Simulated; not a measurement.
# LaAs (P4/mmm): equation of state

How stiff is LaAs in PBE, and what volume does it want? The cell is scaled to several volumes.

All numbers are computed with an electronic-structure code; they aren't measurements. Logs are shortened: lines on timing, memory, paths and dates and some standing lists are left out, and cuts for length are marked.

## (1) The structure

It takes space group P4/mmm (No. 123, tetragonal). The conventional cell has a = 3.901 Å, b = 3.901 Å, c = 3.389 Å, α = 90.00°, β = 90.00°, γ = 90.00°. La (site symmetry 4/mmm) is surrounded by 8 As at 3.24 Å and 2 La at 3.39 Å. As (site symmetry 4/mmm) has 8 La at 3.24 Å and 2 As at 3.39 Å as nearest neighbours.

The cell comes from a database or a generator and needn't be the stable form of this composition.

## (2) Single point, PBE, 24.24 Å³/atom (volume scaled by 0.94)

The input, input.yaml:

```yaml
crystal:
  lattice:
    - [3.8215427152, 0.0, 0.0]
    - [0.0, 3.8215427152, 0.0]
    - [0.0, 0.0, 3.3195400996]
  atoms:
    - { symbol: La, position: [0.0, 0.0, 0.0] }
    - { symbol: As, position: [0.5, 0.5, 0.5] }
hamiltonian:
  xc: pbe
  pseudopotentials: { kind: paw }
kpoints:
  mp_grid: { grid: [7, 7, 8] }
scf:
  occupations: { method: fermi_dirac, width: 0.05 }
output:
  forces: true
  stress: true
  eigenvalues: true
```

Potentials or basis: built-in PAW.

Run with:

```console
> dft run input.yaml --threads 2 --pin off --max-ram 5120MiB --backend cpu --events-out ev --progress --plain --runs-dir out
```

Standard output:

```text
Warning: RAYON_NUM_THREADS=2 ignored (pool sized by the plan → 2); use --threads N
Engine: dft, aarch64-unknown-linux-gnu
Pseudopotentials: kind: paw
Pseudopotential: La, paw, valence charge 11, recommended cutoff 420 eV (normal), La.paw
Pseudopotential: As, paw, valence charge 15, recommended cutoff 420 eV (normal), As.paw
Functional definition: PBE
  parameter kappa = 0.804
  parameter beta = 0.06672455060314922
  exchange = pbe_x(kappa = kappa, mu = beta*pi^2/3)
  correlation = pbe_c(beta = beta)
Crystal: 2 atoms, lattice volume = 48.479 Å³
Basis set: ecut = 420 eV, 931 PW (Γ), exchange–correlation on 54×54×48 points (8 copies of the dense FFT grid, shifted against one another)
Bands: 17, of which v1, the nominal top of the filled ones, is band 13 counted from 1 (12 counted from 0)
Symmetry: 16 space group operations
Space group: P4/mmm (ITA 123), of the structure as read, at distance tolerance 3.6e-5 Å
k-points: 50 of 392
Non-local potential: La, projectors of the file, l = 0: 3, l = 1: 2, l = 2: 2, l = 3: 3
Non-local potential: As, projectors of the file, l = 0: 2, l = 1: 2, l = 2: 3, l = 3: 1
PAW form: soft (Blöchl's): semilocal exchange-correlation on the pseudo side does not see the compensation charge
PAW one-centre angular grid: La, 590 points (default); XC on 64 Gauss nodes
PAW one-centre angular grid: As, 590 points (default); XC on 64 Gauss nodes
Initial density: superposition of atomic densities (neutral atoms: chi_scale 0, normalization atom), corrected by the library's trained network
Initial wavefunctions: pseudopotential atomic-orbital guess
Functional: x = pbe(κ = 0.804, μ = 0.2195149727645171), c = pbe(β = 0.06672455060314922)
SCF iter   1: F=—  HF=-11108.570655 eV  |F-HF|=—  |Δ(HF+E_count)|=         —  Δρ=4.30e-3  dr2=1.14e-2  ethr=1.77e-3  ⟨swp⟩=4.1  Hψ=3451  notcnv=0
preconditioner: auto → Kerker (q_TF=auto, 2.459 Å⁻¹)  [metal: Δε(μ)=0.039 eV  Ē_g=11.063 eV  σ=0.050 eV  W_gap=0.18  n_scr=10 (ndim 8)  ℏωp=20.0 eV  f_vac=0.000  D(μ)=1.12/eV (n_scr^D=6)]
SCF iter   2: F=—  HF=-11108.569357 eV  |F-HF|=—  |Δ(HF+E_count)|=   1.30e-3  Δρ=2.43e-3  dr2=3.29e-3  ethr=4.40e-5  ⟨swp⟩=2.8  Hψ=1775  notcnv=0
SCF iter   3: F=—  HF=-11108.569433 eV  |F-HF|=—  |Δ(HF+E_count)|=   7.55e-5  Δρ=6.69e-4  dr2=3.54e-4  ethr=1.27e-5  ⟨swp⟩=2.0  Hψ=1700  notcnv=0
SCF iter   4: F=—  HF=-11108.569267 eV  |F-HF|=—  |Δ(HF+E_count)|=   1.66e-4  Δρ=3.59e-4  dr2=5.27e-5  ethr=1.36e-6  ⟨swp⟩=2.0  Hψ=1496  notcnv=0
SCF iter   5: F=—  HF=-11108.569308 eV  |F-HF|=—  |Δ(HF+E_count)|=   4.15e-5  Δρ=7.83e-5  dr2=3.45e-6  ethr=2.03e-7  ⟨swp⟩=2.0  Hψ=1505  notcnv=0
SCF iter   6: F=—  HF=-11108.569306 eV  |F-HF|=—  |Δ(HF+E_count)|=   2.54e-6  Δρ=1.90e-5  dr2=1.86e-7  ethr=1.33e-8  ⟨swp⟩=2.0  Hψ=1499  notcnv=0
SCF iter   7: F=-11108.569306 eV  HF=-11108.569306 eV  |F-HF|=3.60e-9  |Δ(HF+E_count)|=   3.03e-8  Δρ=3.72e-6  dr2=8.46e-9  ethr=3.85e-10  ⟨swp⟩=5.1  Hψ=3821  notcnv=0
SCF 1 converged in 7 iterations: F = -11108.569306 eV  dr2 = 8.46e-9
SCF converged after 7 iterations
Free energy (F): -11108.569306 eV
Harris-Foulkes:  -11108.569306 eV  (|F-HF|=3.60e-9)
Internal energy: -11108.560695 eV  (E = F + TS)
E sigma→0 (E₀):  -11108.565001 eV
Entropy (-TS):   -0.008610 eV (-4.305 meV/atom)
Fermi energy:    13.461842 eV
--- Per-component energies (eV) ---
  E_band       = -196.208338
  E_kinetic    = 298.986907
  E_local      = -1944.146724  (includes V_loc(G=0)·N_el)
  E_nonlocal   = -574.198685
  E_hartree    = 1042.539886
  E_xc         = -220.525840
  E_vxc        = -229.559374  (∫ρ·V_xc dr)
  E_paw        = -7252.432503  (= ΣΔE_a)
  E_vpaw       = 167.630077  (= ΣTr[D̂ρ^β])
  E_aug_tail   = 0.000007  (compensation charges beyond the density's cutoff)
  E_ewald      = -2458.783745
  E_smearing   = -0.008610  (= −TS)
  E_closure    = 0.000000  (closes the sum)
  Σ components = -11108.569306   (vs F -11108.569306, Δ=0.00e0)
--- Forces (eV/Å), atoms counted from 1 ---
  atom   1  La     0.00000000     0.00000000     0.00000000
  atom   2  As     0.00000000     0.00000000     0.00000000
  max |Σ_I F_I| component: 7.89e-31 eV/Å
--- Stress (GPa, compression-positive) ---
        4.341056       0.000000       0.000000
        0.000000       4.341056       0.000000
        0.000000       0.000000       5.485863
  P = ⅓ Tr σ = 4.7227 GPa (47.227 kbar)
--- Band table (eV; the first three rows and the last of 50) ---
  k-point 0: bands = ["-21.4736", "-21.4548", "-21.4548", "-21.3983", "-21.3918", "-19.2717", "-2.7604", "-2.7604", "-2.0897", "2.1316", "12.2634", "12.4183", "12.9792", "12.9792", "14.5196", "15.4308", "15.4308"]
  k-point 1: bands = ["-21.4718", "-21.4553", "-21.4553", "-21.3982", "-21.3917", "-19.2358", "-2.7206", "-2.7206", "-2.4745", "2.3963", "12.4137", "12.4784", "12.8556", "12.8556", "14.0372", "15.4279", "15.4279"]
  k-point 2: bands = ["-21.4676", "-21.4566", "-21.4566", "-21.3981", "-21.3916", "-19.1474", "-3.2716", "-2.6222", "-2.6222", "3.0188", "11.0175", "12.4794", "12.4794", "12.8423", "14.8634", "15.4585", "15.4585"]
  k-point 49: bands = ["-21.4602", "-21.4595", "-21.4593", "-21.3995", "-21.3879", "-18.9150", "-3.8388", "-3.0085", "-2.9990", "4.1887", "9.0610", "9.2227", "9.4905", "15.4916", "15.6117", "15.6172", "15.8054"]
```

Run time: 1.3 s. Hardware: 2 threads of Arm Neoverse V2, shared host; peak memory 0.35 GiB.

Results:

| Property | Result |
| --- | --- |
| Free energy | -11108.5693 eV |
| Pressure | 4.7 GPa |
| Band gap on the k mesh | none (metal or under the smearing width) |

## (3) Single point, PBE, 24.76 Å³/atom (volume scaled by 0.96)

Edit input.yaml of step 2 so:

```diff
@@ -2,5 +2,5 @@
   lattice:
-    - [3.8215427152, 0.0, 0.0]
-    - [0.0, 3.8215427152, 0.0]
-    - [0.0, 0.0, 3.3195400996]
+    - [3.8484558745, 0.0, 0.0]
+    - [0.0, 3.8484558745, 0.0]
+    - [0.0, 0.0, 3.3429179128]
   atoms:
```

Potentials or basis: built-in PAW.

Run with:

```console
> dft run input.yaml --threads 2 --pin off --max-ram 5120MiB --backend cpu --events-out ev --progress --plain --runs-dir out
```

Run time: 1.3 s. Hardware: 2 threads of Arm Neoverse V2, shared host; peak memory 0.35 GiB.

The run converged. Its results:

* Free energy: -11108.5940 eV
* Pressure: 3.0 GPa
* Band gap on the k mesh: none (metal or under the smearing width)

## (4) Single point, PBE, 25.27 Å³/atom (volume scaled by 0.98)

Edit input.yaml of step 3 so:

```diff
@@ -2,5 +2,5 @@
   lattice:
-    - [3.8484558745, 0.0, 0.0]
-    - [0.0, 3.8484558745, 0.0]
-    - [0.0, 0.0, 3.3429179128]
+    - [3.8749977883, 0.0, 0.0]
+    - [0.0, 3.8749977883, 0.0]
+    - [0.0, 0.0, 3.3659732476]
   atoms:
```

Run with:

```console
> dft run input.yaml --threads 2 --pin off --max-ram 5120MiB --backend cpu --events-out ev --progress --plain --runs-dir out
```

It took 1.4 s on 2 threads of Arm Neoverse V2, shared host; peak memory 0.35 GiB.

Results (log left out):

```
Free energy            : -11108.6082 eV
Pressure               : 1.4 GPa
Band gap on the k mesh : none (metal or under the smearing width)
```

## (5) Single point, PBE, 25.79 Å³/atom

Edit input.yaml of step 4 so:

```diff
@@ -2,5 +2,5 @@
   lattice:
-    - [3.8749977883, 0.0, 0.0]
-    - [0.0, 3.8749977883, 0.0]
-    - [0.0, 0.0, 3.3659732476]
+    - [3.901181, 0.0, 0.0]
+    - [0.0, 3.901181, 0.0]
+    - [0.0, 0.0, 3.388717]
   atoms:
@@ -19 +19,5 @@
   eigenvalues: true
+  write_density: true
+  write_potential: true
+  elf: true
+  volumetric_format: npy
```

Run with:

```console
> dft run input.yaml --threads 2 --pin off --max-ram 5120MiB --backend cpu --events-out ev --progress --plain --runs-dir out
```

Run time: 1.8 s. Hardware: 2 threads of Arm Neoverse V2, shared host; peak memory 0.36 GiB.

It converged, with:

- Free energy: -11108.6128 eV
- Pressure: 0.0 GPa
- Band gap on the k mesh: none (metal or under the smearing width)

## (6) Single point, PBE, 26.30 Å³/atom (volume scaled by 1.02)

Edit input.yaml of step 5 so:

```diff
@@ -2,5 +2,5 @@
   lattice:
-    - [3.901181, 0.0, 0.0]
-    - [0.0, 3.901181, 0.0]
-    - [0.0, 0.0, 3.388717]
+    - [3.9270173887, 0.0, 0.0]
+    - [0.0, 3.9270173887, 0.0]
+    - [0.0, 0.0, 3.4111594885]
   atoms:
@@ -19,5 +19 @@
   eigenvalues: true
-  write_density: true
-  write_potential: true
-  elf: true
-  volumetric_format: npy
```

Potentials or basis: built-in PAW.

Run with:

```console
> dft run input.yaml --threads 2 --pin off --max-ram 5120MiB --backend cpu --events-out ev --progress --plain --runs-dir out
```

It took 1.4 s on 2 threads of Arm Neoverse V2, shared host; peak memory 0.35 GiB.

It converged, with:

| Item | Value |
| --- | --- |
| Free energy | -11108.6087 eV |
| Pressure | -1.3 GPa |
| Band gap on the k mesh | none (metal or under the smearing width) |

## (7) Single point, PBE, 26.82 Å³/atom (volume scaled by 1.04)

Edit input.yaml of step 6 so:

```diff
@@ -2,5 +2,5 @@
   lattice:
-    - [3.9270173887, 0.0, 0.0]
-    - [0.0, 3.9270173887, 0.0]
-    - [0.0, 0.0, 3.4111594885]
+    - [3.9525182162, 0.0, 0.0]
+    - [0.0, 3.9525182162, 0.0]
+    - [0.0, 0.0, 3.4333104954]
   atoms:
```

Run with:

```console
> dft run input.yaml --threads 2 --pin off --max-ram 5120MiB --backend cpu --events-out ev --progress --plain --runs-dir out
```

It took 1.5 s on 2 threads of Arm Neoverse V2, shared host; peak memory 0.35 GiB.

It converged, with:

```
Free energy            : -11108.5968 eV
Pressure               : -2.4 GPa
Band gap on the k mesh : none (metal or under the smearing width)
```

## (8) Single point, PBE, 27.33 Å³/atom (volume scaled by 1.06)

Edit input.yaml of step 7 so:

```diff
@@ -2,5 +2,5 @@
   lattice:
-    - [3.9525182162, 0.0, 0.0]
-    - [0.0, 3.9525182162, 0.0]
-    - [0.0, 0.0, 3.4333104954]
+    - [3.9776941702, 0.0, 0.0]
+    - [0.0, 3.9776941702, 0.0]
+    - [0.0, 0.0, 3.4551793048]
   atoms:
```

Run with:

```console
> dft run input.yaml --threads 2 --pin off --max-ram 5120MiB --backend cpu --events-out ev --progress --plain --runs-dir out
```

Run time: 1.9 s. Hardware: 2 threads of Arm Neoverse V2, shared host; peak memory 0.36 GiB.

The run converged. Its results:

```yaml
Free_energy: -11108.5779 eV
Pressure: -3.5 GPa
Band_gap_on_the_k_mesh: none (metal or under the smearing width)
```

## (9) Equation of state, PBE

Potentials or basis: built-in PAW.

No new run: the results of the series are fitted here.

Results:

- Equilibrium volume: 25.79 Å³/atom
- Bulk modulus at fixed shape and positions: 67 GPa
- Pressure derivative of the bulk modulus: 4.1

Energy against volume, from the lowest point:
| volume (Å³/atom) | energy (meV/atom) |
| --- | --- |
| 24.240 | 21.74 |
| 24.755 | 9.37 |
| 25.271 | 2.29 |
| 25.787 | 0.00 |
| 26.303 | 2.03 |
| 26.818 | 7.98 |
| 27.334 | 17.45 |

Caveat: the cell was scaled at fixed shape and fractional positions, which overstates the stiffness of a crystal with free parameters, most of all of layers and chains. The run has no spin-orbit coupling, so splittings on La are missing.
